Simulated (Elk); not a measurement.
# Sc L2,3-edge absorption of ScRu

```
Sc Ru
1.0
     3.20300    0.00000    0.00000
     0.00000    3.20300    0.00000
     0.00000    0.00000    3.20300
Sc Ru
1 1
Direct
  0.50000 0.50000 0.50000
  0.00000 0.00000 0.00000
```

Atoms are numbered in the order listed.

The cell comes from COD entry 1523180, which wasn't checked; take it as a given geometry.

Spin polarisation is left out, and whether a magnetic state lies lower isn't shown here.

Level of theory: DFT, PBE, all-electron APW+lo, Dirac cores, scalar-relativistic bands with second-variational spin-orbit coupling in Elk 11.2.3 with local patches.

Settings: a Γ-centred 9×9×9 k mesh, Fermi–Dirac smearing of 0.272 eV, R·Kmax = 8 on the mean sphere radius, lmax = 10, no spin polarisation; no run of a second program bears this one out, and levels, gaps and moments can depend on Elk's basis and start; second-variational spin–orbit splittings of p shells run somewhat low.

The Sc 2p shell is put among the bands by a local orbital, and Im ε is summed over dipole transitions between independent particles: no core hole and no many-body shifts, Lorentzian width 0.27 eV, then smoothed by a Gaussian of σ = 0.45 eV. The mean is that of the xx, yy and zz components. Energies count from the threshold (the core level to the lowest empty state), 380 eV on the Kohn–Sham scale; measured edges lie higher. Transitions from the deeper spin–orbit partner start 4.6 eV higher, and overlap the range shown. Heights depend on the basis, and the smearing of the occupations adds weight just under the threshold. Peak positions grow less certain, by 1 to 2 eV, past some 12 eV over an onset, and fine ripples come from the finite k mesh.

Intensity scaled to 100 at the maximum of the mean:

| E − threshold (eV) | mean |
| --- | --- |
| -1.4 | 2 |
| -0.6 | 5 |
| 0.2 | 8 |
| 1.0 | 16 |
| 1.8 | 43 |
| 2.6 | 82 |
| 3.4 | 90 |
| 4.2 | 93 |
| 5.0 | 93 |
| 5.8 | 64 |
| 6.6 | 59 |
| 7.4 | 66 |
| 8.2 | 59 |
| 9.0 | 59 |
| 9.8 | 59 |
| 10.6 | 50 |
| 11.4 | 39 |
| 12.2 | 33 |
| 12.9 | 27 |
| 13.7 | 26 |
| 14.5 | 28 |
| 15.3 | 29 |
| 16.1 | 29 |
| 16.9 | 30 |
| 17.7 | 29 |

Task: List the distinct peaks of the mean spectrum (prominence of 5 units or more within this range), on the full energy grid.

Result: 4.6 eV (100), 7.4 eV (66).

Time and hardware: the Elk run behind this (2 atoms in its input) needed 5.5 min of wall time on one thread (processor not recorded).
